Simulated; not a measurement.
LuP: convergence with basis error

Input of the first run (basis error 0.03 eV/atom); the others differ in this setting and in those tied to it:

input.yaml

```yaml
crystal:
  lattice:
    - [0.0, 2.7618574834, 2.7618574834]
    - [2.7618574834, 0.0, 2.7618574834]
    - [2.7618574834, 2.7618574834, 0.0]
  atoms:
    - { symbol: Lu, position: [-0.019909, 0.003544, 0.01725] }
    - { symbol: P, position: [0.489919, 0.500973, 0.496748] }
kpoints:
  mp_grid: { grid: [5, 5, 5] }
scf:
  occupations: { method: fermi_dirac, width: 0.05 }
hamiltonian:
  xc: pbesol
  pseudopotentials: { kind: all_electron, lapw: { basis_error: 0.03 } }
output:
  forces: true
  stress: true
  eigenvalues: true
```

Potentials or basis: all-electron LAPW, scalar-relativistic.

Launch:

```bash
$ dft run input.yaml --threads 1 --pin off --max-ram 3072MiB --backend cpu --events-out ev --progress --plain --runs-dir out
```

The cell isn't the ideal one: atoms moved at random, drawn with an rms of 0.05 Å.

The cell comes from a database or a generator and needn't be the stable form of this composition.

Hardware: 1 thread of Arm Neoverse V1 (shared host).

```tsv
basis error	energy less the tightest run, at zero smearing (meV/atom)	pressure (GPa)	SCF cycles	CPU time (s)	peak memory (GiB)
0.03 eV/atom	8.51	-3.26	11	15	0.25
0.01 eV/atom	2.87	-3.31	11	18	0.27
0.003 eV/atom	0.81	-3.33	11	24	0.3
0.001 eV/atom	0.26	-3.34	11	29	0.33
0.0003 eV/atom	0.05	-3.34	11	48	0.38
0.0001 eV/atom	0.00	-3.34	11	61	0.42
```

Against the tightest run, the energy stays within 1 meV/atom from 0.003 eV/atom on; the pressure stays within 0.1 GPa from 0.03 eV/atom on. The tightest run that finished is the yardstick and may itself not be fully converged.

Caveat, for the tightest run too: the k mesh is coarse (spacing up to 0.39 Å⁻¹), so the values aren't converged; the k mesh is thin for a metal, which can move the energy by tens of meV per atom. Spin-orbit coupling is left out, which matters for the levels of Lu.

The runs don't all hold the same shells in valence.
